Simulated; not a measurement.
Crystal: MnIr.

```xyz
2
Lattice="2.7259 0.0000 0.0000 0.0000 2.7259 0.0000 0.0000 0.0000 3.6430" Properties=species:S:1:pos:R:3 pbc="T T T"
Ir    0.0000    0.0000    0.0000
Mn    1.3629    1.3629    1.8215
```

Base run:

```yaml
Program: an electronic-structure code
Functional: PBE
Potentials_or_basis: built-in PAW
Cutoff: "420 eV (not typed: the program's choice for these potentials)"
k_mesh: 8 × 8 × 6
Occupations: fermi-dirac, width 0.05 eV
Spin: collinear spin, ferromagnetic start
Starting_moments: "[0.4434782609, 2.9565217391] μB"
Fixed_moment: 3.4 μB
```

Its results: pressure 7.2 GPa; site moments Ir +0.19; Mn +3.12 μB.

Task: The run is repeated on the same cell with these changes: fixed moment from 3.4 μB to 4.6 μB; moments at the start from [0.44, 2.96] to [0.6, 4.0]. What comes out?

Result: Pressure 19.4 GPa; site moments Ir +0.73; Mn +3.62 μB.

Caveats: the total moment is fixed, so each spin has its own Fermi level; the thresholds are loose for stress.

Time and hardware: of two timed runs behind this (PBE single point; inputs of 2 atoms), the shorter took 2.5 s of wall time and the longer 2.6 s, on 2 threads of Arm Neoverse V2. The hosts were shared, and the program was a development build.
